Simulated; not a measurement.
# BaS (Fm-3m): Wannier functions of the valence bands

Aim: Wannier functions of the valence bands, for BaS (Fm-3m), run from a script.

Program: the Python package of the program. Level of theory: DFT PBE, plane waves, PAW. These are calculated values, not measurements.

**Measured values to compare with.**

Barium sulfide (BaS), rock-salt phase: experimental values

The values concern crystalline BaS in the rock-salt structure (Fm-3m), the stable form at ambient pressure. All except the X-ray emission energy are compiled in reference works and serve as general benchmarks, not as fine tests.

The cubic cell edge is 6.3875 Å at 294.15 K [5]; other compiled values are 6.384 Å [3] and 6.39 Å [4]. Thermal expansion makes the room-temperature edge larger than that of a static lattice at zero kelvin, by roughly 0.01–0.02 Å, and zero-point motion adds a smaller expansion. The compiled density is 4.25 g/cm³ [14], slightly below the value of about 4.3 g/cm³ that the cell edge implies.

The standard enthalpy of formation from the elements is −460.2 kJ/mol at 298 K [7], also compiled as −460 kJ/mol [8] and −460.0 kJ/mol [9]. The standard entropy is 78.2 ± 1.3 J/(K mol) at 298 K [1], with the same central value in a second work [2]. The molar heat capacity Cp is 49.4 J/(K mol) at 298.15 K [12].

At 2 K, the indirect gap from the valence band at Γ to the conduction band at X is 3.806 eV, and the direct gaps are 3.941 eV at X and 5.229 eV at Γ [3]. These are optical energies, probably of excitonic structures, so the corresponding quasiparticle gaps should be somewhat larger. A band gap of 3.78 eV is also compiled [11]. The excitonic absorption edge, read at the point of maximum slope, lies at approximately 4 eV [10]. Exciton binding places such an edge below the corresponding quasiparticle gap, and zero-point motion is expected to lower it further relative to a static-lattice calculation.

For the infrared-active mode, one work gives TO and LO wavenumbers of 158 and 230 cm⁻¹ [6], another 150 and 246 cm⁻¹ from infrared reflection [3]. The LO–TO splitting is thus 72 or 96 cm⁻¹. The static dielectric constant from infrared reflection is 11.3 [3].

In soft X-ray emission at the S L2,3 edge, a feature at about 147.1 ± 0.1 eV is assigned to emission involving bands derived from Ba 5p, after alignment of the measured and calculated energy scales [15]. The sample was commercial 99.7% powder, pressed on carbon tape and handled without air exposure. This is an absolute emission energy, not a depth below the valence band maximum.

Three values call for caution. A doublet splitting of 0.17 eV at the absorption edge is ascribed to the Γ exciton [10], but the edge lies near the direct gap at X, far below that at Γ, so the label is doubtful. An old cohesive energy of 226 kcal/mol, relative to neutral atoms [16], exceeds the roughly 220 kcal/mol implied by the formation enthalpy and usual atomization data. The dielectric constant of 19.27 at 1 MHz [13] is an old value, well above the later 11.3, and is unsuitable as a benchmark.

Sources

[1] a printed reference work, on thermochemical data of barium and beryllium compounds
[2] a printed reference work, on standard thermodynamic properties of inorganic substances
[3] a printed reference work, on optical properties of alkaline earth chalcogenide phosphors
[4] a printed reference work, on common cubic crystal structures and lattice constants
[5] a printed reference work, on lattice parameters of rock-salt type crystals
[6] a printed reference work, on refractive indices and optical phonon modes of crystals
[7] a printed reference work, on standard thermochemical data of inorganic substances
[8] a printed reference work, on thermodynamic functions of common elements and compounds
[9] a printed reference work, on standard thermodynamic data of inorganic compounds
[10] a printed reference work, on vacuum ultraviolet spectra of alkaline-earth sulphides
[11] a printed reference work, on electroluminescence in alkaline earth sulphide phosphors
[12] a printed reference work, on standard thermochemical properties of inorganic substances
[13] a printed reference work, on properties of refractory silicides, sulfides and tellurides
[14] a printed reference work, on physical properties of inorganic compounds
[15] "Satellite-Dominated Sulfur L2,3 X-ray Emission of Alkaline Earth Metal Sulfides" (2023, doi:10.1021/acsomega.2c07228)
[16] a printed reference work, on cohesive energies of ionic crystals

Compared below:

A printed reference work, monograph, original work of 1988 reports, for a bulk crystal of BaS at 2 K: band gap 3.806 eV (indirect).

The runs below are set against these values where they give the same quantity.

## (1) Starting point

The structure is cubic, space group Fm-3m (No. 225). Conventional cell: a = 6.388 Å, b = 6.388 Å, c = 6.388 Å, α = 90.00°, β = 90.00°, γ = 90.00°. Around Ba (site symmetry m-3m) lie 6 S at 3.19 Å. Around S (site symmetry m-3m) lie 6 Ba at 3.19 Å.

The script holds or builds the structure itself.

## (2) Script

The input, wannier.py:

```python
'''Wannier functions of the anion p bands of BaS.'''

from pathlib import Path
import logging
import sys
import warnings

import dft as az
import numpy as np
import tomllib

logging.basicConfig(stream=sys.stdout, format='[%(levelname)s] %(message)s')
log = logging.getLogger('calc')
log.setLevel(logging.INFO)

XC = 'pbe'
K_SPACING = 0.4
SMEARING = 'fixed'


def main() -> None:
    warnings.simplefilter('ignore', az.DeckWarning)

    vectors = np.array([
        [0.0, 3.19375, 3.19375],
        [3.19375, 0.0, 3.19375],
        [3.19375, 3.19375, 0.0],
    ])
    structure = (
        az.Lattice.of(vectors)
        .atom('Ba', (0.0, 0.0, 0.0))
        .atom('S', (0.5, 0.5, 0.5))
    )

    setup = (
        structure.calculation()
        .functional(XC)
        .kpoints(spacing=K_SPACING)
        .occupations(SMEARING)
        .wannier(mesh=(4, 4, 4), projections=[az.TrialShell('S', 'p')], minimise=True)
    )
    outcome = setup.run(threads=1, pin='off', runs_dir='w90')
    spreads = tomllib.loads(Path(outcome.output_folder, 'results', 'wannier.spreads.toml').read_text())
    print('converged:', spreads['converged'], 'in', spreads['n_iter'], 'steps; least projectability', round(spreads['least_projectability'], 3))
    print('invariant, diagonal, off-diagonal spread (A^2):', *(round(spreads[k], 4) for k in ('omega_i_ang2', 'omega_d_ang2', 'omega_od_ang2')))
    for function in spreads['wannier']:
        print('centre', [round(v, 3) for v in function['r']], 'spread', round(function['spread'], 4))


if __name__ == '__main__':
    main()
```

## (3) What the engine is handed

The engine receives this input:

```yaml
crystal:
  lattice:
    - [0.0, 3.19375, 3.19375]
    - [3.19375, 0.0, 3.19375]
    - [3.19375, 3.19375, 0.0]
  atoms:
    - { symbol: Ba, position: [0.0, 0.0, 0.0] }
    - { symbol: S, position: [0.5, 0.5, 0.5] }
kpoints:
  mp_grid:
    kspacing: 0.4
hamiltonian:
  xc: pbe
scf:
  occupations:
    method: fixed
output:
  wannier:
    kmesh: [4, 4, 4]
    projections:
      - { species: S, l: p }
    minimise: true
```

## (4) The run

On the command line:

```console
$ python wannier.py
```

What it wrote:

```text
converged: True in 28 steps; least projectability 0.918
invariant, diagonal, off-diagonal spread (A^2): 7.1746 0.0 0.0442
centre [3.194, 3.194, 3.194] spread 2.4063
centre [3.194, 3.194, 3.194] spread 2.4063
centre [3.194, 3.194, 3.194] spread 2.4063
```

Run time: 2.4 s. Hardware: 1 thread of Arm Neoverse V1, shared host; peak memory 0.35 GiB.

Lines on the test bed's own set-up are left out of the output.

## (5) The run's own record

The report of the run holds:

| item | value |
| --- | --- |
| SCF cycles in all | 6 |
| k-points solved | 10 |
| plane waves | 1243 |
| bands | 12 |
| valence electrons | 16 |
| free energy (eV) | -6855.86023 |
| Fermi level (eV) | 5.791 |
| lowest empty less highest filled level on the mesh, by band count (eV) | 2.318 |

## (6) Outcome

| quantity | value |
| --- | --- |
| free energy | -6855.8602 eV (-3427.9301 eV/atom) |
| gap on the mesh | 2.32 eV |
| invariant spread of the Wannier set | 7.1746 Å² |

**Reading.** On the mesh the gap is 2.32 eV; the true edges may lie between its points. Against the measured gap of BaS, 3.806 eV (indirect; 2 K; a printed reference work, monograph, original work of 1988), the calculated 2.32 eV is off by -39.1 %. Semilocal functionals underestimate gaps, which is the main cause of such a shortfall; excitons and temperature, left out, lower measured gaps and so can't explain it.
